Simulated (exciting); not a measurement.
A run of exciting sodium is set up as follows.

Contents of input.xml:

```xml
<input>
  <title>NbTe2</title>
  <structure speciespath="./" tshift="false">
    <crystal scale="1">
      <basevect>7.030658166385 0.000000000000 0.000000000000</basevect>
      <basevect>-3.515329083098 6.088728577336 0.000000000000</basevect>
      <basevect>0.000000000000 0.000000000000 13.508265891122</basevect>
    </crystal>
    <species speciesfile="Te.xml" rmt="2.3">
      <atom coord="0.333333333300 0.666666666700 0.254367770000"/>
      <atom coord="0.666666666700 0.333333333300 0.745632230000"/>
    </species>
    <species speciesfile="Nb.xml" rmt="2.3">
      <atom coord="0.000000000000 0.000000000000 0.000000000000"/>
    </species>
  </structure>
  <groundstate do="fromscratch" ngridk="8 8 4" rgkmax="9" gmaxvr="14" lmaxapw="10" lmaxmat="10" lmaxvr="8" xctype="GGA_PBE_SOL" stype="Fermi Dirac" swidth="0.00183747" nempty="16" ValenceRelativity="iora*" epsengy="1e-05" epspot="1e-05" maxscl="60" tforce="true" outputlevel="normal"/>
</input>
```

Potentials or basis: all-electron LAPW+lo, shipped species files, valence relativity iora*.

Command:

```sh
$ OMP_NUM_THREADS=1 exciting_smp
```

Task: Estimate the band gap on the k mesh.

Result: None (metal or under the smearing width).

Task: Estimate the largest force.

Result: 0.096 eV/Å.

Forces in eV/Å, atoms in the order of the input:
```
Te   0.000  0.000 -0.096
Te   0.000  0.000  0.096
Nb   0.000  0.000  0.000
```

Caveat: the log's total energy holds no entropy term; the free energy is that total less TS from the occupations. Spin-orbit coupling is left out, which matters for the levels of Te.

Run time: the PBEsol single point behind this (3 atoms in its input) needed 3.5 min of wall time on one thread of AMD EPYC 7R13 (Zen 3). The host was shared with other jobs, which can slow a run.
